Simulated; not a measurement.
**MoPt: the effect of functional**

Crystal: MoPt.

```
Pt Mo
1.0
     2.80254    0.00000    0.00000
    -1.40127    2.42707    0.00000
     0.00000    0.00000    4.49670
Pt Mo
1 1
Cartesian
  0.0000 1.6180 2.2484
  1.4013 0.8090 0.0000
```

The cell comes from a database or a generator and needn't be the stable form of this composition.

The cell isn't the ideal one: volume scaled by 0.98.

Alike in all runs:

```yaml
Program: an electronic-structure code
Task: single point
Potentials_or_basis: built-in PAW
k_mesh: 11 × 11 × 6
Occupations: fermi-dirac, width 0.05 eV
Spin: no spin polarisation
```

Q: One run gave: pressure -5.8 GPa. Which functional did it use?
A. r2SCAN
B. LDA
C. PBEsol

A: C.

```csv
functional,cutoff,pressure (GPa)
LDA,420 eV (not typed: the program's choice for these potentials),-10.8
PBEsol,420 eV (not typed: the program's choice for these potentials),-5.8
r2SCAN,500 eV (not typed: the program's choice for these potentials),-1.2
```

Caveats: the PAW data sets come from PBE, with cores solved anew for the run's functional, which leaves a small shift of forces and pressure.

Wall time of the runs with 2 atoms in the input: PBEsol single point, 2.5 s; LDA single point, 3 s; r2SCAN single point, 4.1 s. They ran on 2 threads of Intel Xeon at 2.7 GHz. Each time covers all that its run computed. The hosts were shared, so the times are rough. The program was a development build.
